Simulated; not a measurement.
# Ca₂Ta₂O₇: do the settings matter for the field gradients?

Cell: a structure deposited in the COD whose atoms were relaxed with PBE, the cell held.

```cif
data_Ca2Ta2O7
_symmetry_space_group_name_H-M 'Fd-3m:1'
_symmetry_Int_Tables_number 227
_cell_length_a 10.3700
_cell_length_b 10.3700
_cell_length_c 10.3700
_cell_angle_alpha 90.000
_cell_angle_beta 90.000
_cell_angle_gamma 90.000
loop_
_atom_site_label
_atom_site_type_symbol
_atom_site_symmetry_multiplicity
_atom_site_Wyckoff_symbol
_atom_site_fract_x
_atom_site_fract_y
_atom_site_fract_z
Ca Ca 16 c 0.6250 0.6250 0.1250
Ta Ta 16 d 0.1250 0.1250 0.6250
O9 O 8 a 0.5000 0.5000 0.0000
O11 O 48 f 0.1945 0.5000 0.0000
```

One atom of each set is listed; the run and its k-mesh use a cell of 22 atoms with edges of 7.33, 7.33, 7.33 Å.

Reference run. Method: Kohn–Sham DFT, PBE, plane waves and PAW, scalar-relativistic, 420 eV cutoff, Γ-centred 4×4×4 k-points, Fermi–Dirac smearing 0.02 eV.

(1) The input is changed as follows: `kpoints.mp_grid.grid`: [4, 4, 4] → [1, 1, 1]; `scf.n_extra_bands`: not typed → 8. What happens to V_zz (10²¹ V/m²) and η?

Results:

(1) 

```csv
site,V_zz reference,η reference,V_zz changed,η changed
Ca,-9.02,0.00,-8.56,0.00
Ta,10.53,0.00,11.35,0.00
O11,-0.66,0.52,-1.75,0.41
```

The largest change of V_zz along a kept axis is on Ta, from 10.53 to 11.35. The whole tensor moves most on O11, by 2.26 along its most changed direction. In per cent, |V_zz| changes by -5 on Ca, +8 on Ta (all sites that start above 0.5, bar those whose gradient vanishes or changes sign or whose main axis turns by over 40°). On O11 the largest principal value lies along another axis in the second run, so the two V_zz can't be compared directly. Sites without a gradient aren't listed. In the changed run the k-mesh is coarser than the standard one, so its values aren't converged ones.

On the reference run: At this cell the PBE pressure is 7 GPa, so with PBE the cell would grow if it were relaxed. Without spin–orbit coupling the gradients at and beside Ta can be off by some per cent, at some sites by more. With these PAW files V_zz is typically within 2 to 3 % of all-electron values, but misses above 10 % occur on Ta.

Time and hardware: of two timed runs behind this (inputs of 22 atoms), the shorter took 3.5 s of wall time and the longer 30 s, on one thread of Intel Xeon 6975P-C (Granite Rapids). Launch command: `dft run input.yaml --threads 1 --pin off --max-ram 3072MiB --backend cpu --events-out ev --progress --plain --runs-dir out`. The hosts were shared with other jobs. The program was a development build.
